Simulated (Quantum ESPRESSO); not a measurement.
# SnS2 (Berndtite-2T) (P-3m1) in Quantum ESPRESSO: settings compared

Aim: see how the results for SnS2 (Berndtite-2T) move with the level of theory and the settings. Levels: PBE, PBE0, HSE06. Tasks: single point.

Program: Quantum ESPRESSO 7.5. These are calculated values, not measurements. Logs are shortened: lines on timing, memory, paths and dates and some standing lists are left out, and cuts for length are marked.

## Step 1: The crystal as given

The structure is trigonal, space group P-3m1 (No. 164). Conventional cell: a = 3.639 Å, b = 3.639 Å, c = 5.868 Å, α = 90.00°, β = 90.00°, γ = 120.00°. Sn (site symmetry -3m) has 6 S at 2.56 Å as nearest neighbours. Around S (site symmetry 3m) lie 3 Sn at 2.56 Å.

## Step 2: Single point, PBE

Contents of pw.in:

```
&CONTROL
  calculation = 'scf'
  prefix = 'pwscf'
  outdir = './tmp'
  pseudo_dir = './pseudo'
  tprnfor = .true.
  tstress = .true.
  disk_io = 'nowf'
/
&SYSTEM
  ibrav = 0
  nat = 3
  ntyp = 2
  ecutwfc = 70
  nbnd = 20
  occupations = 'smearing'
  smearing = 'fd'
  degauss = 0.00367493
/
&ELECTRONS
  conv_thr = 6d-10
  electron_maxstep = 120
  mixing_beta = 0.5
/
ATOMIC_SPECIES
Sn   118.7100 Sn_ONCV_PBE-1.2.upf
S     32.0600 S_ONCV_PBE-1.2.upf
CELL_PARAMETERS angstrom
   3.6390000000    0.0000000000    0.0000000000
  -1.8195000000    3.1514664444    0.0000000000
   0.0000000000    0.0000000000    5.8680000000
ATOMIC_POSITIONS crystal
Sn     0.0000000000    0.0000000000    0.0000000000
S      0.6666666667    0.3333333333    0.7500000000
S      0.3333333333    0.6666666667    0.2500000000
K_POINTS automatic
5 5 3 0 0 0
```

Potentials or basis: SG15 PBE 1.2.

Launch:

```sh
$ OMP_NUM_THREADS=1 mpirun -n 2 pw.x -nk 2 -in pw.in > pw.out
```

pw.out:

```text
This program is part of the open-source Quantum ESPRESSO suite
     for quantum simulation of materials; please cite
[... 6 lines left out ...]
     using ibrav=0 with symmetry is DISCOURAGED, use correct ibrav instead

     K-points division:     npool     =       2
     Subspace diagonalization in iterative solution of the eigenvalue problem:
     a serial algorithm will be used

     G-vector sticks info
     --------------------
     sticks:   dense  smooth     PW     G-vecs:    dense   smooth      PW
     Sum         913     913    253                35915    35915    5527

     Using Slab Decomposition

     bravais-lattice index     =            0
     lattice parameter (alat)  =       6.8767  a.u.
     unit-cell volume          =     454.1313 (a.u.)^3
     number of atoms/cell      =            3
     number of atomic types    =            2
     number of electrons       =        26.00
     number of Kohn-Sham states=           20
     kinetic-energy cutoff     =      70.0000  Ry
     charge density cutoff     =     280.0000  Ry
     scf convergence threshold =      6.0E-10
     mixing beta               =       0.5000
     number of iterations used =            8  plain     mixing
     Exchange-correlation= PBE
                           (   1   4   3   4   0   0   0)

     celldm(1)=   6.876713  celldm(2)=   0.000000  celldm(3)=   0.000000
     celldm(4)=   0.000000  celldm(5)=   0.000000  celldm(6)=   0.000000

     crystal axes: (cart. coord. in units of alat)
               a(1) = (   1.000000   0.000000   0.000000 )
               a(2) = (  -0.500000   0.866025   0.000000 )
               a(3) = (   0.000000   0.000000   1.612531 )

     reciprocal axes: (cart. coord. in units 2 pi/alat)
               b(1) = (  1.000000  0.577350 -0.000000 )
               b(2) = (  0.000000  1.154701  0.000000 )
               b(3) = (  0.000000 -0.000000  0.620143 )

     PseudoPot. # 1 for Sn read from file:
     Sn_ONCV_PBE-1.2.upf
     Pseudo is Norm-conserving, Zval = 14.0
     Generated using ONCVPSP code by D. R. Hamann
     Using radial grid of  602 points,  6 beta functions with:
                l(1) =   0
                l(2) =   0
                l(3) =   1
                l(4) =   1
                l(5) =   2
                l(6) =   2

     PseudoPot. # 2 for S  read from file:
     S_ONCV_PBE-1.2.upf
     Pseudo is Norm-conserving, Zval =  6.0
     Generated using ONCVPSP code by D. R. Hamann
     Using radial grid of  602 points,  4 beta functions with:
                l(1) =   0
                l(2) =   0
                l(3) =   1
                l(4) =   1

     atomic species   valence    mass     pseudopotential
     Sn               14.00   118.71000     Sn( 1.00)
     S                 6.00    32.06000     S ( 1.00)

     12 Sym. Ops., with inversion, found

   Cartesian axes

     site n.     atom                  positions (alat units)
         1        Sn     tau(   1) = (   0.0000000   0.0000000   0.0000000  )
         2        S      tau(   2) = (   0.5000000   0.2886751   1.2093982  )
         3        S      tau(   3) = (  -0.0000000   0.5773503   0.4031327  )

     number of k points=    12  Fermi-Dirac smearing, width (Ry)=  0.0037
                       cart. coord. in units 2pi/alat
        k(    1) = (   0.0000000   0.0000000   0.0000000), wk =   0.0266667
        k(    2) = (   0.0000000   0.0000000   0.2067144), wk =   0.0533333
        k(    3) = (   0.0000000   0.2309401   0.0000000), wk =   0.1600000
        k(    4) = (   0.0000000   0.2309401   0.2067144), wk =   0.1600000
        k(    5) = (   0.0000000   0.4618802   0.0000000), wk =   0.1600000
        k(    6) = (   0.0000000   0.4618802   0.2067144), wk =   0.1600000
        k(    7) = (   0.2000000   0.3464102   0.0000000), wk =   0.1600000
        k(    8) = (   0.2000000   0.3464102   0.2067144), wk =   0.3200000
        k(    9) = (   0.2000000   0.5773503   0.0000000), wk =   0.1600000
        k(   10) = (   0.2000000   0.5773503   0.2067144), wk =   0.3200000
        k(   11) = (   0.0000000   0.2309401  -0.2067144), wk =   0.1600000
        k(   12) = (   0.0000000   0.4618802  -0.2067144), wk =   0.1600000

     Dense  grid:    35915 G-vectors     FFT dimensions: (  40,  40,  60)

     Initial potential from superposition of free atoms

     starting charge      25.8927, renormalised to      26.0000
     Starting wfcs are random

     Self-consistent Calculation

     iteration #  1     ecut=    70.00 Ry     beta= 0.50
     Davidson diagonalization with overlap
     ethr =  1.00E-02,  avg # of iterations =  9.2

     Threshold (ethr) on eigenvalues was too large:
     Diagonalizing with lowered threshold

     Davidson diagonalization with overlap
     ethr =  6.86E-04,  avg # of iterations =  2.4

     total energy              =    -161.57366443 Ry
     estimated scf accuracy    <       0.16911708 Ry

     iteration #  2     ecut=    70.00 Ry     beta= 0.50
     Davidson diagonalization with overlap
     ethr =  6.50E-04,  avg # of iterations =  2.5

     total energy              =    -161.61576363 Ry
     estimated scf accuracy    <       0.04361489 Ry

     iteration #  3     ecut=    70.00 Ry     beta= 0.50
     Davidson diagonalization with overlap
     ethr =  1.68E-04,  avg # of iterations =  3.4

     total energy              =    -161.62546124 Ry
     estimated scf accuracy    <       0.00295223 Ry

     iteration #  4     ecut=    70.00 Ry     beta= 0.50
     Davidson diagonalization with overlap
     ethr =  1.14E-05,  avg # of iterations =  5.8

     total energy              =    -161.62577382 Ry
     estimated scf accuracy    <       0.00045544 Ry

     iteration #  5     ecut=    70.00 Ry     beta= 0.50
     Davidson diagonalization with overlap
     ethr =  1.75E-06,  avg # of iterations =  3.7

     total energy              =    -161.62579647 Ry
     estimated scf accuracy    <       0.00000919 Ry

     iteration #  6     ecut=    70.00 Ry     beta= 0.50
     Davidson diagonalization with overlap
     ethr =  3.54E-08,  avg # of iterations =  3.0

     total energy              =    -161.62580116 Ry
     estimated scf accuracy    <       0.00000132 Ry

     iteration #  7     ecut=    70.00 Ry     beta= 0.50
     Davidson diagonalization with overlap
     ethr =  5.07E-09,  avg # of iterations =  2.0

     total energy              =    -161.62580142 Ry
     estimated scf accuracy    <       0.00000004 Ry

     iteration #  8     ecut=    70.00 Ry     beta= 0.50
     Davidson diagonalization with overlap
     ethr =  1.67E-10,  avg # of iterations =  3.7

     total energy              =    -161.62580145 Ry
     estimated scf accuracy    <          8.0E-09 Ry

     iteration #  9     ecut=    70.00 Ry     beta= 0.50
     Davidson diagonalization with overlap
     ethr =  3.08E-11,  avg # of iterations =  2.0

     total energy              =    -161.62580145 Ry
     estimated scf accuracy    <          1.4E-09 Ry

     iteration # 10     ecut=    70.00 Ry     beta= 0.50
     Davidson diagonalization with overlap
     ethr =  5.31E-12,  avg # of iterations =  2.0

     End of self-consistent calculation

          k = 0.0000 0.0000 0.0000 (  4475 PWs)   bands (ev):

   -13.5924 -13.5924 -13.5373 -13.5145 -13.5145  -6.4127  -4.3155   1.8003
     6.8283   6.8283   7.0887   7.0887   7.4860   9.4309  11.1558  12.9345
    12.9345  16.4260  17.0153  17.0153

          k = 0.0000 0.0000 0.2067 (  4446 PWs)   bands (ev):

   -13.5924 -13.5924 -13.5371 -13.5145 -13.5145  -6.2885  -4.5938   2.5543
     6.0197   6.7565   6.7565   7.1982   7.1982  10.3700  11.2159  12.7345
    12.7345  16.3816  16.5710  16.5710

          k = 0.0000 0.2309 0.0000 (  4492 PWs)   bands (ev):

   -13.6166 -13.5710 -13.5318 -13.5170 -13.5121  -5.9666  -4.0285   1.8427
     4.5019   5.7362   5.8575   7.3374   7.3915  10.3384  12.0606  13.3559
    13.5411  15.0652  16.3212  17.4419

          k = 0.0000 0.2309 0.2067 (  4478 PWs)   bands (ev):

   -13.6167 -13.5711 -13.5318 -13.5168 -13.5121  -5.8455  -4.2755   2.1771
     4.9693   5.6630   5.9875   6.4903   7.1278   9.9875  12.5063  13.7450
    13.9421  14.9887  16.2565  17.1442

          k = 0.0000 0.4619 0.0000 (  4498 PWs)   bands (ev):

   -13.6629 -13.5540 -13.5519 -13.4904 -13.4847  -4.8395  -3.7071   0.8642
     3.2398   4.6386   5.0140   6.6922   7.1975   9.3355  12.0849  13.5790
    13.6720  14.9880  17.5227  18.2992

          k = 0.0000 0.4619 0.2067 (  4508 PWs)   bands (ev):

   -13.6632 -13.5540 -13.5520 -13.4904 -13.4846  -4.7439  -3.8151   0.7127
     3.1016   5.1397   5.4148   6.5744   6.9270   8.9333  12.3409  13.8903
    14.2020  14.2716  17.4312  18.5513

          k = 0.2000 0.3464 0.0000 (  4489 PWs)   bands (ev):

   -13.6355 -13.5718 -13.5369 -13.5156 -13.4857  -5.1547  -3.6932   1.2540
     3.7437   4.0255   5.7710   5.9792   7.1352  10.0680  13.5569  13.6915
    14.1448  14.8727  14.8994  18.1582

          k = 0.2000 0.3464 0.2067 (  4497 PWs)   bands (ev):

   -13.6357 -13.5718 -13.5370 -13.5156 -13.4856  -5.0482  -3.8585   1.2859
     3.5496   4.4409   5.4013   6.2357   7.1617  10.2166  12.8468  13.6730
    14.3905  14.8173  15.8910  17.1272

          k = 0.2000 0.5774 0.0000 (  4497 PWs)   bands (ev):

   -13.6441 -13.5796 -13.5388 -13.4996 -13.4819  -4.2188  -3.7529   0.3981
     3.4192   4.1147   4.7076   6.0814   6.3417   9.5993  13.7195  13.8721
    14.4325  15.1141  16.9342  17.7781

          k = 0.2000 0.5774 0.2067 (  4492 PWs)   bands (ev):

   -13.6443 -13.5797 -13.5388 -13.4996 -13.4817  -4.1621  -3.7846   0.3920
     3.0558   3.8135   4.6904   6.5767   7.0415   9.9766  13.0069  13.4929
    14.2754  14.7624  17.0508  18.0107

          k = 0.0000 0.2309-0.2067 (  4478 PWs)   bands (ev):

   -13.6167 -13.5710 -13.5318 -13.5168 -13.5122  -5.8465  -4.2760   2.2975
     4.5032   5.7265   5.9174   6.7815   7.2508  10.3717  12.3478  13.4008
    13.4445  14.8130  16.3404  17.5196

          k = 0.0000 0.4619-0.2067 (  4508 PWs)   bands (ev):

   -13.6631 -13.5540 -13.5519 -13.4904 -13.4846  -4.7453  -3.8216   0.8506
     2.8629   5.1222   5.1888   6.9609   6.9639   9.2524  12.1441  13.2741
    14.0720  14.1382  18.0629  19.0722

     the Fermi energy is     8.1860 ev

!    total energy              =    -161.62580145 Ry
     estimated scf accuracy    <          4.3E-11 Ry
     smearing contrib. (-TS)   =      -0.00000001 Ry
     internal energy E=F+TS    =    -161.62580144 Ry

     The total energy is F=E-TS. E is the sum of the following terms:
     one-electron contribution =     -64.37124272 Ry
     hartree contribution      =      44.14500118 Ry
     xc contribution           =     -23.82687252 Ry
     ewald contribution        =    -117.57268739 Ry

     convergence has been achieved in  10 iterations

     Forces acting on atoms (cartesian axes, Ry/au):

     atom    1 type  1   force =     0.00000000    0.00000000    0.00000000
     atom    2 type  2   force =     0.00000000   -0.00000000   -0.00860560
     atom    3 type  2   force =    -0.00000000   -0.00000000    0.00860560

     Total force =     0.012170     Total SCF correction =     0.000017

     Computing stress (Cartesian axis) and pressure

          total   stress  (Ry/bohr**3)                   (kbar)     P=       43.95
   0.00031407  -0.00000000   0.00000000           46.20       -0.00        0.00
  -0.00000000   0.00031407   0.00000000           -0.00       46.20        0.00
   0.00000000   0.00000000   0.00026821            0.00        0.00       39.45

=------------------------------------------------------------------------------=
   JOB DONE.
=------------------------------------------------------------------------------=
```

Run time: 11 s. Hardware: 2 MPI ranks of Arm Neoverse V1, shared host; peak memory 0.16 GiB.

What came out:

```yaml
Free_energy: -2199.0311 eV
Pressure: 4.4 GPa
Largest_force: 0.221 eV/Å
Band_gap_on_the_k_mesh: 1.45 eV, indirect (least direct gap 1.94 eV)
```

Forces in eV/Å, atoms in the order of the input:
```
Sn   0.000  0.000  0.000
S    0.000  0.000 -0.221
S    0.000  0.000  0.221
```

Stress tensor (GPa, compression positive):
```
4.62 0.00 0.00
0.00 4.62 0.00
0.00 0.00 3.95
```

Caveat: spin-orbit coupling is left out, which moves the levels of the heavy elements; an odd mesh through Γ misses points on the zone boundary, where band edges often lie; this functional lacks dispersion, which binds the layers, so the pressure and a relaxed spacing across them are unreliable.

[end of part 1 of 2]
